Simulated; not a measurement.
# InAs: equation of state with PBE

The system is InAs.

```xyz
4
Lattice="4.3114 0.0000 0.0000 -2.1557 3.7338 0.0000 0.0000 0.0000 7.0888" Properties=species:S:1:pos:R:3 pbc="T T T"
In    0.0000    2.4892    0.0042
In    2.1557    1.2446    3.5486
As    0.0000    2.4892    2.6577
As    2.1557    1.2446    6.2021
```

Measurements of this composition are mostly on another form, of space group No. 216.

| Property | Result |
| --- | --- |
| Program | unnamed code |
| Task | equation of state |
| Functional | PBE |
| Potentials or basis | built-in PAW accurate |
| Cutoff | 620 eV |
| Density cutoff | 2480 eV |
| k mesh | 7 × 7 × 4 |
| Occupations | fermi-dirac, width 0.05 eV |
| Spin | no spin polarisation |

| Property | Result |
| --- | --- |
| Equilibrium volume | 29.62 Å³/atom |
| Bulk modulus at fixed shape and positions | 48 GPa |
| Pressure derivative of the bulk modulus | 4.6 |

Energy against volume, from the lowest point:
```
volume (Å³/atom)  energy (meV/atom)
          26.817              48.20
          27.387              29.37
          27.958              15.63
          28.529               6.46
          29.099               1.39
          29.670               0.00
          30.240               1.89
```

All runs of the series together: 75 s on 2 threads of Arm Neoverse V1 (shared host).

Caveat: the cell was scaled at fixed shape and fractional positions, which overstates the stiffness of a crystal with free parameters, most of all of layers and chains.
